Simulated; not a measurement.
Crystal: ZrSe3.

```xyz
8
Lattice="5.4109 0.0000 0.0000 0.0000 3.7488 0.0000 -1.2294 0.0000 9.3636" Properties=species:S:1:pos:R:3 pbc="T T T"
Zr    3.4459    2.8116    3.2211
Zr    0.7356    0.9372    6.1425
Se   -0.4156    2.8116    7.7812
Se    4.5971    0.9372    1.5825
Se    1.9280    2.8116    7.7344
Se    2.2535    0.9372    1.6293
Se    0.7395    2.8116    4.1762
Se    3.4420    0.9372    5.1875
```

Base run:

| Item | Value |
| --- | --- |
| Program | unnamed code |
| Functional | PBEsol |
| Potentials or basis | built-in PAW |
| Cutoff | 420 eV |
| Density cutoff | 1680 eV |
| k mesh | 5 × 7 × 3 |
| Occupations | fermi-dirac, width 0.05 eV |
| Spin | no spin polarisation |

Its results: band gap on the k mesh 0.53 eV, indirect (least direct gap 0.60 eV); pressure -0.4 GPa; largest force 0.273 eV/Å.

Question: The run is repeated on the same cell with these changes: hubbard terms from none to Zr d U = 6 eV; hubbard projectors from none to ortho-atomic (the default). What comes out?

Answer: Band gap on the k mesh 0.75 eV, indirect (least direct gap 1.00 eV); pressure 3.4 GPa; largest force 0.528 eV/Å.

The U term pushes filled and empty states of the shell apart.

Caveats: the k mesh misses the band edges, so the gap on the mesh is wider than the one along the path; this functional lacks dispersion, which binds the layers, so the pressure and a relaxed spacing across them are unreliable; the PAW data sets come from PBE, with cores solved anew for the run's functional, which leaves a small shift of forces and pressure.

Not every run made on this cell is shown here.

Wall times with 8 atoms in the input: PBEsol+U band structure, 27 s; PBEsol band structure, 30 s. They ran on 4 threads of Arm Neoverse V1. Launch command: `dft run input.yaml --threads 4 --pin off --max-ram 11264MiB --backend cpu --events-out ev --progress --plain --runs-dir out`. Each time covers all that its run computed. The hosts were shared, so the times are rough. The program was a development build.
